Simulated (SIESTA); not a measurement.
**TiSi under changes of volume**

One of the cells (14.684 Å³/atom); the others are scaled copies at fixed shape and fractional positions:

```xyz
2
Lattice="3.7989 0.0000 0.0000 0.0000 1.8067 2.1395 0.0000 -1.8067 2.1395" Properties=species:S:1:pos:R:3 pbc="T T T"
Ti    0.0000    0.0000    0.1919
Si    1.8995    0.0000    2.3819
```

The cell comes from a database or a generator and needn't be the stable form of this composition.

| Item | Value |
| --- | --- |
| Program | SIESTA 5.4.2 |
| Functional | PBEsol |
| Potentials or basis | PseudoDojo 0.4 standard (PBEsol files) |
| Basis | DZP (energy shift 0.003 Ry; two zetas on semicore shells) |
| Grid cutoff | 800 Ry |
| Energy shift | 0.003 Ry |
| k mesh | 7 × 10 × 10 |
| Occupations | fermi-dirac, width 0.05 eV |
| Spin | no spin polarisation |

```csv
volume (Å³/atom),energy over the lowest point (meV/atom),pressure (GPa),largest force (eV/Å)
13.803,?,?,?
14.097,0.51,1.8,0.060
14.391,0.00,-1.2,0.053
14.684,4.74,-3.9,0.048
14.978,14.29,-6.4,0.042
15.272,28.20,-8.7,0.034
15.566,45.97,-10.6,0.029
```

Q: What does the run at 13.803 Å³/atom give?

A: Energy over the lowest point 6.91 meV/atom; pressure 5.2 GPa; largest force 0.067 eV/Å.

Worked out: A Birch-Murnaghan fit of order 3 (a polynomial in V^(-2/3)) to the other rows has its minimum at 14.27 Å³/atom with B0 = V·E''(V) = 146 GPa and B' = 4.0 at fixed shape and positions, which overstates the stiffness. It gives 6.92 meV/atom at 13.803 Å³/atom, against the run's 6.91, and -dE/dV = 5.2 GPa, against 5.2.

Energies are extrapolated to zero smearing.

Caveats: the basis of atomic orbitals isn't converged, which shifts pressures, moduli and gaps.

Cost: 7 timed runs behind this (PBEsol single point; inputs of 2 atoms) needed 74 to 90 s of wall time each (median 85 s), on one thread of Arm Neoverse V2. Launch command of the longest: `siesta < TiSi.fdf > TiSi.out 2>&1`. The hosts were shared with other jobs, which can slow a run.
